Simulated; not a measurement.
## Molecular dynamics of Ca2H6Ru

Input:

```yaml
accuracy: low
crystal:
  lattice:
    - [7.265306, 0.0, 0.0]
    - [0.0, 7.265306, 0.0]
    - [0.0, 0.0, 7.265306]
  atoms:
    - { symbol: Ca, position: [0.75, 0.75, 0.75] }
    - { symbol: Ca, position: [0.25, 0.25, 0.25] }
    - { symbol: H, position: [0.5, 0.5, 0.7629007] }
    - { symbol: H, position: [0.5, 0.2370993, 0.5] }
    - { symbol: H, position: [0.2370993, 0.5, 0.5] }
    - { symbol: H, position: [0.5, 0.5, 0.2370993] }
    - { symbol: H, position: [0.5, 0.7629007, 0.5] }
    - { symbol: H, position: [0.7629007, 0.5, 0.5] }
    - { symbol: Ru, position: [0.0, 0.0, 0.0] }
    - { symbol: Ca, position: [0.25, 0.25, 0.75] }
    - { symbol: Ca, position: [0.75, 0.75, 0.25] }
    - { symbol: H, position: [0.0, 0.0, 0.7629007] }
    - { symbol: H, position: [0.0, 0.7370993, 0.5] }
    - { symbol: H, position: [0.7370993, 0.0, 0.5] }
    - { symbol: H, position: [0.0, 0.0, 0.2370993] }
    - { symbol: H, position: [0.0, 0.2629007, 0.5] }
    - { symbol: H, position: [0.2629007, 0.0, 0.5] }
    - { symbol: Ru, position: [0.5, 0.5, 0.0] }
    - { symbol: Ca, position: [0.25, 0.75, 0.25] }
    - { symbol: Ca, position: [0.75, 0.25, 0.75] }
    - { symbol: H, position: [0.0, 0.5, 0.2629007] }
    - { symbol: H, position: [0.0, 0.2370993, 0.0] }
    - { symbol: H, position: [0.7370993, 0.5, 0.0] }
    - { symbol: H, position: [0.0, 0.5, 0.7370993] }
    - { symbol: H, position: [0.0, 0.7629007, 0.0] }
    - { symbol: H, position: [0.2629007, 0.5, 0.0] }
    - { symbol: Ru, position: [0.5, 0.0, 0.5] }
    - { symbol: Ca, position: [0.75, 0.25, 0.25] }
    - { symbol: Ca, position: [0.25, 0.75, 0.75] }
    - { symbol: H, position: [0.5, 0.0, 0.2629007] }
    - { symbol: H, position: [0.5, 0.7370993, 0.0] }
    - { symbol: H, position: [0.2370993, 0.0, 0.0] }
    - { symbol: H, position: [0.5, 0.0, 0.7370993] }
    - { symbol: H, position: [0.5, 0.2629007, 0.0] }
    - { symbol: H, position: [0.7629007, 0.0, 0.0] }
    - { symbol: Ru, position: [0.0, 0.5, 0.5] }
basis:
  ecutwfc: 420.0
kpoints:
  mp_grid: { grid: [1, 1, 1] }
hamiltonian:
  xc: pbesol
scf:
  occupations: { method: fermi_dirac, width: 0.05 }
  lower_state_search: "off"
md:
  timestep: 0.5
  n_steps: 110
  ensemble: npt_langevin
  temperature: 1500.0
  initial_velocities: maxwell_boltzmann
  seed: 339719
  friction: 0.01
  pressure: 10.0
  fix_cell: [shape]
```

Run as:

```bash
$ dft run input.yaml --threads 1 --pin off --max-ram 3072MiB --backend cpu --events-out ev --progress --plain --runs-dir out
```

It starts from a structure without forces on its atoms.

Output, in part (step lines):

```
md step     0: t =     0.00 fs  T =  1458.3 K  F+E_penalty+E_count = -38015.00527815 eV  E_kin = 6.786150 eV  conserved = -37985.05215188 eV  P_inst = -1.7344 GPa  V = 383.4968 Å³  selection 1  (9 SCF iters)
md step     1: t =     0.50 fs  T =  1413.0 K  F+E_penalty+E_count = -38014.95708650 eV  E_kin = 6.575124 eV  conserved = -37985.05122421 eV  P_inst = -1.9543 GPa  V = 383.4988 Å³  selection 1  (9 SCF iters)
md step     2: t =     1.00 fs  T =  1390.1 K  F+E_penalty+E_count = -38014.81947390 eV  E_kin = 6.468823 eV  conserved = -37985.05125420 eV  P_inst = -2.0829 GPa  V = 383.4946 Å³  selection 1  (9 SCF iters)
md step     3: t =     1.50 fs  T =  1362.2 K  F+E_penalty+E_count = -38014.59813589 eV  E_kin = 6.338738 eV  conserved = -37985.05051269 eV  P_inst = -2.1485 GPa  V = 383.4761 Å³  selection 1  (9 SCF iters)
md step     4: t =     2.00 fs  T =  1299.4 K  F+E_penalty+E_count = -38014.30744412 eV  E_kin = 6.046599 eV  conserved = -37985.04958755 eV  P_inst = -2.1708 GPa  V = 383.4536 Å³  selection 1  (10 SCF iters)
md step     5: t =     2.50 fs  T =  1251.2 K  F+E_penalty+E_count = -38013.96613889 eV  E_kin = 5.822291 eV  conserved = -37985.04797742 eV  P_inst = -2.1364 GPa  V = 383.4292 Å³  selection 1  (6 SCF iters)
md step     6: t =     3.00 fs  T =  1194.0 K  F+E_penalty+E_count = -38013.59632116 eV  E_kin = 5.556337 eV  conserved = -37985.04674817 eV  P_inst = -2.1260 GPa  V = 383.3987 Å³  selection 1  (6 SCF iters)
md step     7: t =     3.50 fs  T =  1108.0 K  F+E_penalty+E_count = -38013.22312673 eV  E_kin = 5.156021 eV  conserved = -37985.04537690 eV  P_inst = -2.1590 GPa  V = 383.3440 Å³  selection 1  (7 SCF iters)
[... lines left out ...]
```

The steps, from the saved trajectory:

| time (fs) | T (K) | potential energy less start (eV) | conserved less start (meV/atom) | P (GPa) | volume (Å³) |
| --- | --- | --- | --- | --- | --- |
| 0.0 | 1458 | 0.000 | 0.00 | -1.7 | 383.5 |
| 1.5 | 1362 | 0.407 | 0.05 | -2.1 | 383.5 |
| 3.0 | 1194 | 1.409 | 0.15 | -2.1 | 383.4 |
| 4.5 | 987 | 2.450 | 0.23 | -2.2 | 383.2 |
| 6.0 | 860 | 3.131 | 0.21 | -2.4 | 382.8 |
| 7.5 | 816 | 3.458 | 0.21 | -2.6 | 382.3 |
| 9.0 | 795 | 3.500 | 0.20 | -2.4 | 381.5 |
| 10.5 | 850 | 3.257 | 0.16 | -1.7 | 380.7 |
| 12.0 | 935 | 2.971 | 0.09 | -0.4 | 379.7 |
| 13.5 | 971 | 2.920 | 0.07 | 1.4 | 378.4 |
| 15.0 | 886 | 3.127 | 0.14 | 3.2 | 376.9 |
| 16.5 | 905 | 3.206 | 0.20 | 4.3 | 375.4 |
| 18.0 | 999 | 2.902 | 0.18 | 4.3 | 373.9 |
| 19.5 | 1181 | 2.407 | 0.06 | 3.5 | 372.2 |
| 21.0 | 1284 | 2.264 | -0.03 | 2.3 | 370.6 |
| 22.5 | 1198 | 2.825 | 0.06 | 1.3 | 368.9 |
| 24.0 | 1051 | 3.749 | 0.16 | 0.8 | 367.1 |
| 25.5 | 935 | 4.537 | 0.21 | 0.7 | 365.2 |
| 27.0 | 905 | 4.895 | 0.23 | 0.9 | 363.3 |
| 28.5 | 916 | 4.839 | 0.19 | 1.4 | 361.3 |
| 30.0 | 1052 | 4.483 | 0.13 | 2.2 | 359.3 |
| 31.5 | 1067 | 4.076 | 0.10 | 3.1 | 357.4 |
| 33.0 | 1157 | 3.771 | 0.06 | 4.5 | 355.4 |
| 34.5 | 1147 | 3.706 | 0.06 | 6.0 | 353.4 |
| 36.0 | 1040 | 3.991 | 0.10 | 7.3 | 351.3 |
| 37.5 | 1046 | 4.446 | 0.14 | 8.6 | 349.1 |
| 39.0 | 982 | 4.835 | 0.15 | 9.2 | 346.8 |
| 40.5 | 943 | 5.117 | 0.17 | 9.2 | 344.5 |
| 42.0 | 952 | 5.331 | 0.16 | 9.0 | 342.3 |
| 43.5 | 1049 | 5.542 | 0.09 | 8.6 | 340.2 |
| 45.0 | 1016 | 5.926 | 0.12 | 8.3 | 338.0 |
| 46.5 | 915 | 6.292 | 0.17 | 8.2 | 336.0 |
| 48.0 | 888 | 6.594 | 0.18 | 8.8 | 334.1 |
| 49.5 | 866 | 6.771 | 0.18 | 9.9 | 332.4 |
| 51.0 | 956 | 6.837 | 0.11 | 11.6 | 330.6 |
| 52.5 | 985 | 6.933 | 0.13 | 13.5 | 329.0 |
| 54.0 | 1015 | 7.105 | 0.16 | 14.8 | 327.4 |

The run went to its last step. The conserved energy stayed within 0.24 meV per atom of its start (net change 0.16 meV per atom), so the integration is sound. The mean temperature of the second half is 34 % below the set value. A run of 0.055 ps of so small a system gives no equilibrium averages. Limits of this set-up: coarse k mesh, low accuracy level. The cell's volume went from 383 to 327 Å³.

Mean squared displacements from the first frame to the last, about the centre of mass, the cell's change included: Ca 0.14 Å², H 0.14 Å², Ru 0.08 Å².

Last frame:

```xyz
36
Lattice="6.8860 0.0000 0.0000 0.0000 6.8860 0.0000 0.0000 0.0000 6.8860" Properties=species:S:1:pos:R:3
Ca 5.192 5.189 5.053
Ca 1.642 1.823 1.528
H 3.629 3.348 5.513
H 3.814 1.509 3.598
H 1.674 3.733 3.294
H 3.741 3.255 1.849
H 3.123 5.127 3.259
H 5.242 3.405 3.641
Ru 0.074 -0.179 -0.267
Ca 2.058 1.628 4.940
Ca 5.010 5.262 1.597
H 0.124 -0.402 5.121
H -0.056 5.190 3.612
H 5.330 -0.135 3.425
H -0.222 0.015 1.635
H 0.111 1.924 3.145
H 1.899 0.022 3.220
Ru 3.603 3.241 0.246
Ca 1.521 5.431 1.997
Ca 5.502 1.738 4.972
H -0.311 3.391 1.690
H -0.203 1.757 -0.152
H 5.412 3.401 -0.220
H 0.041 3.893 4.934
H 0.235 5.092 0.122
H 1.959 3.579 0.637
Ru 3.559 0.003 3.341
Ca 5.133 1.456 1.426
Ca 1.987 5.161 5.592
H 3.416 -0.054 1.707
H 3.457 4.958 0.275
H 1.794 0.234 -0.021
H 3.779 -0.234 4.936
H 3.535 1.583 -0.118
H 5.223 0.024 -0.394
Ru -0.056 3.583 3.405
```

Time of the run: 6.7 min on 1 thread of Arm Neoverse V1 (shared host), peak memory 0.51 GiB.
